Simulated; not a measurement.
## MnCl2 under strains and displacements

These are results of an electronic-structure code, DFT PBE+D3(BJ), scalar-relativistic, plane waves, PAW, not measurements.

Settings: cutoff 420 eV, Γ-centred mesh 9×9×9 on the computed 3-atom cell, Gaussian smearing of 0.02 eV; collinear spin from starting moments 4.85 0.12 0.12 μB.

Reference cell:

```
Mn Cl
1.0
     1.84300    1.06406    5.82333
    -1.84300    1.06406    5.82333
     0.00000   -2.12811    5.82333
Mn Cl
1 2
Direct
  0.00000 0.00000 0.00000
  0.25000 0.25000 0.25000
  0.75000 0.75000 0.75000
```

Each variant moves atoms of this cell by the vectors given, if any (Å), and then applies a symmetric strain (tensor components, Cartesian axes). The reference cell isn't relaxed at this level. Energies are per atom at zero smearing, counted from the reference cell. Pressure is positive in compression.

1. strain (xx yy zz yz xz xy, %) 4.79 6.01 0.90 -0.41 1.81 1.03; moves: Mn1 (-0.089, -0.046, 0.006); Cl2 (-0.032, 0.063, -0.012); Cl3 (0.121, -0.017, 0.006)
2. strain (xx yy zz yz xz xy, %) 2.63 2.63 -6.37 0.00 0.00 0.00; moves: Mn1 (0.000, 0.000, -0.190); Cl2 (0.000, 0.000, 0.013); Cl3 (0.000, 0.000, 0.177)
3. strain (xx yy zz yz xz xy, %) -0.50 0.67 0.04 1.00 -0.54 -0.27; moves: Mn1 (0.090, 0.063, 0.082); Cl2 (-0.039, -0.122, 0.066); Cl3 (-0.052, 0.059, -0.148)

The reference cell has pressure -2.47 GPa, largest force 0.525 eV/Å and gap 1.73 eV.

```csv
variant,ΔE (meV/atom),P (GPa),largest force (eV/Å),gap on mesh (eV),space group,moment (μB/cell)
1,89.9,-5.75,0.94,1.97,P1,5.00
2,93.5,-2.88,1.40,1.83,R3m,5.00
3,30.3,1.31,0.99,1.46,P1,5.00
```

An odd mesh misses points on the zone edge, so a gap read on it can be too wide. The cell holds one magnetic atom, so it can only be ferromagnetic; an antiferromagnetic order may lie lower.

Cost: 4 runs of about 6.7 core-minutes in all, on Arm Neoverse V2 (shared hosts).